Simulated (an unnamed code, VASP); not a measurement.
**One calculation of HgSe, two programs**

```
Hg Se
1.0
     0.00000    3.03600    3.03600
     3.03600    0.00000    3.03600
     3.03600    3.03600    0.00000
Hg Se
1 1
Direct
  0.00000 0.00000 0.00000
  0.75000 0.75000 0.75000
```

Alike in both runs: task electric field gradients; functional PBE; k mesh 9 × 9 × 9; occupations fermi-dirac, width 0.02 eV; non-collinear spin, spin-orbit coupling.

|  | VASP | unnamed code |
| --- | --- | --- |
| version | VASP 6.6.1 | unnamed code |
| potentials or method | VASP PAW PBE potentials, release 64 (Hg, Se) | PAW with the unnamed code's default frozen-core files, fully relativistic files with spin-orbit coupling |
| plane-wave cutoff (eV) | 520 | 420 |
| valence electrons in the cell | 18 | 36 |

The unnamed code gave:

- pressure (GPa): 4.3
- net moment per atom (μB): 0.00
- Vzz of the field gradient on the site that differs most (V/Å²): 0.0

Estimate VASP's values.

pressure (GPa): 4.8; net moment per atom (μB): 0.00; Vzz of the field gradient on the site that differs most (V/Å²): 0.0.

The two sets of potentials don't hold the same shells in valence.
